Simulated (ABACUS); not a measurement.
The system is ZrOs.

```
CELL_PARAMETERS angstrom
3.26300 0.00000 0.00000
0.00000 3.26300 0.00000
0.00000 0.00000 3.26300
ATOMIC_POSITIONS crystal
Os 0.00000 0.00000 0.00000
Zr 0.50000 0.50000 0.50000
```

| Quantity | Value |
| --- | --- |
| Program | ABACUS 3.10.1 |
| Task | single point |
| Functional | PBE |
| Potentials or basis | PseudoDojo NC SR 0.4.1 PBE standard |
| Cutoff | 1007 eV |
| Density cutoff | 4027 eV |
| Basis | plane waves |
| k mesh | 8 × 8 × 8 |
| Occupations | fermi-dirac, width 0.05 eV |
| Spin | no spin polarisation |

On this cell: pressure 3.6 GPa; largest force zero by symmetry; band gap on the k mesh none (metal or under the smearing width).

The same run follows on a disturbed copy (atoms moved at random, drawn with an rms of 0.05 Å):

```
Os Zr
1.0
     3.26300    0.00000    0.00000
     0.00000    3.26300    0.00000
     0.00000    0.00000    3.26300
Os Zr
1 1
Direct
  0.00429 0.00288 0.99555
  0.49590 0.51690 0.50488
```

Problem. What does the disturbed cell give?

Solution. The energy (extrapolated to zero smearing) moves by +7.5 meV/atom; pressure 3.9 GPa; largest force 0.492 eV/Å; band gap on the k mesh none (metal or under the smearing width).

Forces on the atoms (eV/Å):
```
Os  -0.219  0.366  0.244
Zr   0.219 -0.366 -0.244
```

Stress tensor (GPa, compression positive):
```
 3.89 -0.09 -0.06
-0.09  3.86  0.10
-0.06  0.10  3.88
```

Run times: of two timed runs behind this (PBE single point; inputs of 2 atoms), the shorter needed 11 s of wall time and the longer 48 s, on 4 MPI ranks of Intel Xeon Platinum 8488C (Sapphire Rapids). Launch command: `OMP_NUM_THREADS=1 mpirun -np 4 abacus > log`. The hosts were shared, so the times are rough.
